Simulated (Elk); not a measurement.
## Pb: the change of interstitial charge with volume per atom

Results calculated with Elk 11.2.3 patched, not measured. All-electron APW+lo DFT of a crystal at fixed atoms; charges and moments inside the muffin-tin spheres and between them, moments signed along the start.

Cell of the first row (space group Fm-3m, No. 225):
```
Pb
1.0
      0.0000     2.4438     2.4438
      2.4438     0.0000     2.4438
      2.4438     2.4438     0.0000
Pb
1
Direct
  0.00000 0.00000 0.00000
```

Settings of every row: method all-electron APW+lo; functional PBE; relativity scalar; k mesh 11x11x11; filling fermi-dirac; smearing width 0.0816 eV; radius times cutoff 8; density cutoff 16 1/bohr; wave l max 10; potential l max 7; inner l max 3; radial mesh scale 2; empty states per atom 8; radial step 4; loop limit 120; point nuclei yes; added local orbitals none.

Atom:
| element | start moment (sign of the seed field) | sphere radius (Å) |
| --- | --- | --- |
| Pb | 0 | 1.4817 |

Limits: no spin-orbit coupling on heavy atoms.

| row | volume per atom (Å³) | interstitial charge (electrons) |
| --- | --- | --- |
| 1 | 29.19 | 1.64338 |
| 2 | 29.812 | 1.660821 |
| 3 | 30.122 | 1.669095 |
| 4 | 30.433 | 1.677064 |
| 5 | 30.743 | 1.684756 |
| 6 | 31.054 | 1.692151 |
| 7 | 31.364 | 1.69937 |
| 8 | 31.675 | 1.706326 |
| 9 | 32.296 | ? |
| 10 | 32.917 | 1.731996 |

Question: what interstitial charge should row 9 give?

Worked fit of interstitial charge. Take t = volume per atom − 31, in Å³. The shown rows have t = -1.81, -1.188, -0.878, -0.567, -0.257, 0.054, 0.364, 0.675, 1.917. Least squares give interstitial charge = 1.6909281 + 0.02386402 × t − 0.00129197 × t² electrons; a straight line predicts inner rows, each left out in turn, worse (root mean square 0.0012 against 0.00011 electrons). The rows lie off it by -0.000122, 0.000067, 0.000115, 0.000082, 0.000046, -0.000062, -0.000073, -0.000122, 0.000068 (root mean square 8.8e-05 electrons), a smooth pattern that one more power would take up: the form is only approximate. The withheld row has t = 1.296, so the fit gives 1.6909281 + 0.02386402 × (1.296) − 0.00129197 × (1.296)² = 1.719686 electrons.

The calculation gave 1.719524 electrons. The fit lies 0.000162 electrons (0.18 % of the column's range) above it; its largest miss of a shown row is 0.000122 electrons.

Time and hardware: 10 timed runs behind this took 16 to 24 s of wall time each (median 17 s), on one thread of Arm Neoverse N1 or Arm Neoverse V2 (where recorded). Launch command of the longest: `OMP_NUM_THREADS=1 elk`. Some hosts were shared with other jobs, which can slow a run.
